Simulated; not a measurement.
**Deforming LaMg**

```xyz
2
Lattice="3.9775 0.0000 0.0000 0.0000 3.9775 0.0000 0.0000 0.0000 3.9775" Properties=species:S:1:pos:R:3 pbc="T T T"
La    1.9888    1.9888    1.9888
Mg    0.0000    0.0000    0.0000
```

Atom numbers follow the list: La1, Mg2.

The conventional cell has a = 3.978 Å, b = 3.978 Å, c = 3.978 Å, α = 90.00°, β = 90.00°, γ = 90.00°. La (atom 1) has 8 Mg at 3.44 Å as nearest neighbours. Mg (atom 2) has 8 La at 3.44 Å as nearest neighbours.

Structure from Materials Project entry mp-1104 (possibly hypothetical), not relaxed further.

Spin–orbit coupling is left out, though it moves levels of the heavy atoms by tenths of an eV or more.

These are results of DFT, PBEsol, all-electron PAW with datasets made for the crystal, scalar-relativistic, not measurements.

Numerical set-up: a Γ-centred 8×8×8 k mesh, Fermi–Dirac smearing of 0.08 eV, cutoff 240 eV (chosen by the program for this cell), no spin polarisation.

The unchanged cell is at -1.61 GPa, so energy changes include a term −P ΔV where the volume moves.

In a metal, stresses and small energies carry noise from the k mesh.

x, y and z are the Cartesian axes of the cell as listed; fractional coordinates follow a strain, and an engineering shear is twice the off-diagonal strain component.

Problem. One change gave: energy change +12 meV/atom; stress change (xx, yy, zz, yz, xz, xy) -0.93, -0.93, -0.70, 0.00, 0.00, 0.00 GPa, compression positive. Which change was it?
A. atom 1 (La) moved by (0.0000, 0.0000, 0.0500) Å
B. xy engineering shear strain of +1 %
C. x and y strained by +1.5 %, z held

Solution. C. For xy engineering shear strain of +1 %: energy change under 1 meV/atom; stress change (xx, yy, zz, yz, xz, xy) 0.00, 0.00, 0.00, 0.00, 0.00, -0.33 GPa, compression positive. For atom 1 (La) moved by (0.0000, 0.0000, 0.0500) Å: energy change +2 meV/atom; stress change (xx, yy, zz, yz, xz, xy) 0.02, 0.02, 0.01, 0.00, 0.00, 0.00 GPa, compression positive; change of the force on La1 (0.000, 0.000, -0.135) eV/Å.

Problem. What force constant does this one finite step give for La1 along its displacement (all its periodic images move with it)?

Solution. k = −ΔF·u/|u|² = 2.71 eV/Å², so the force pulls the atom back.

Cost: 4 timed runs behind this (inputs of 2 atoms) needed 14 to 26 s of wall time each, on one thread (processor not recorded). The program was a development build.
